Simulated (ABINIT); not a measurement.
SiC (Moissanite 3C): single point with PBE

**What was measured.**

From “Insight into the structural, elastic and electronic properties of a new orthorhombic 6O-SiC polytype”, 2020, pmc:7200658, for a bulk crystal of SiC: band gap 2.4 eV (indirect).

The system is SiC (Moissanite 3C).

```
Si C
1.0
     0.00000    2.17900    2.17900
     2.17900    0.00000    2.17900
     2.17900    2.17900    0.00000
Si C
1 1
Direct
  0.00000 0.00000 0.00000
  0.75000 0.75000 0.75000
```

| Property | Result |
| --- | --- |
| Program | ABINIT 10.8.3 (patched build) |
| Task | single point |
| Functional | PBE |
| Potentials or basis | JTH PAW PBE v2.0 |
| Cutoff | 544 eV |
| k mesh | 6 × 6 × 6 |
| Occupations | fermi-dirac, width 0.05 eV |
| Spin | no spin polarisation |
| Fine-grid cutoff | 1088.46 eV |
| Exchange and correlation inside the PAW spheres | full angular mesh (pawxcdev 0, this build's default; the released program takes 1) |

The pressure is 2.8 GPa. The band gap on the k mesh is 1.36 eV, indirect (least direct gap 4.57 eV). The valence electrons inside the program's atomic spheres are Si 1.69; C 2.56.

Levels at points of the mesh, in eV from the valence-band top:
| k point | band 2 | band 3 | band 4 | band 5 | band 6 | band 7 |
| --- | --- | --- | --- | --- | --- | --- |
| (0.00, 0.00, 0.00) | 0.00 | 0.00 | 0.00 | 6.18 | 7.26 | 7.26 |
| (0.50, 0.00, 0.00) | -8.57 | -1.07 | -1.07 | 5.42 | 7.24 | 7.24 |
| (0.50, 0.50, 0.00) | -7.83 | -3.21 | -3.21 | 1.36 | 4.32 | 14.10 |

Wall time 4.7 s on 1 thread of Arm Neoverse V1 (shared host), peak memory 0.14 GiB.

A measured gap of SiC is 2.4 eV (indirect; quoted in “Insight into the structural, elastic and electronic properties of a new orthorhombic 6O-SiC polytype”, 2020, pmc:7200658); the calculated 1.36 eV misses it by -1.04 eV. The value is that of PBE on a finite k mesh, which can miss the band edges, without temperature or zero-point motion. Semilocal functionals fall short of measured gaps as a rule.
